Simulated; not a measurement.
# TiAs under changes of volume

One of the cells (17.663 Å³/atom); the others are scaled copies at fixed shape and fractional positions:

```
CELL_PARAMETERS angstrom
3.68019 0.00000 0.00000
-1.84009 3.18714 0.00000
0.00000 0.00000 6.02367
ATOMIC_POSITIONS crystal
As 0.33333 0.66667 0.25000
As 0.66667 0.33333 0.75000
Ti 0.00000 0.00000 0.00000
Ti 0.00000 0.00000 0.50000
```

The cell is a database's computed one.

```yaml
Program: an electronic-structure code
Functional: LDA
Potentials_or_basis: all-electron LAPW, scalar-relativistic
Cutoff: 244 eV (chosen from the basis error)
Basis_error_allowed: 0.002 eV/atom
k_mesh: 8 × 8 × 5
Occupations: fermi-dirac, width 0.05 eV
Spin: no spin polarisation
```

| volume (Å³/atom) | energy over the lowest point (meV/atom) | pressure (GPa) |
| --- | --- | --- |
| 16.603 | 0.00 | 0.9 |
| 16.957 | 1.19 | -1.9 |
| 17.310 | 8.34 | -4.5 |
| 17.663 | 20.82 | -6.7 |
| 18.017 | ? | ? |
| 18.370 | 59.55 | -10.6 |
| 18.723 | 84.82 | -12.2 |

Problem. What does the run at 18.017 Å³/atom give?

Solution. Energy over the lowest point 38.05 meV/atom; pressure -8.8 GPa.

Worked out: A Birch-Murnaghan fit of order 3 (a polynomial in V^(-2/3)) to the other rows has its minimum at 16.71 Å³/atom with B0 = V·E''(V) = 138 GPa and B' = 4.4 at fixed shape and positions, which overstates the stiffness. It gives 38.08 meV/atom at 18.017 Å³/atom, against the run's 38.05, and -dE/dV = -8.8 GPa, against -8.8.

Energies are extrapolated to zero smearing.

Run times: 7 timed runs behind this (LDA single point; inputs of 4 atoms) needed 9.2 to 9.8 s of wall time each (median 9.7 s), on 2 threads of Arm Neoverse V2. Launch command: `dft run input.yaml --threads 2 --pin off --max-ram 8192MiB --backend cpu --events-out ev --progress --plain --runs-dir out`. The hosts were shared, so the times are rough. The program was a development build.
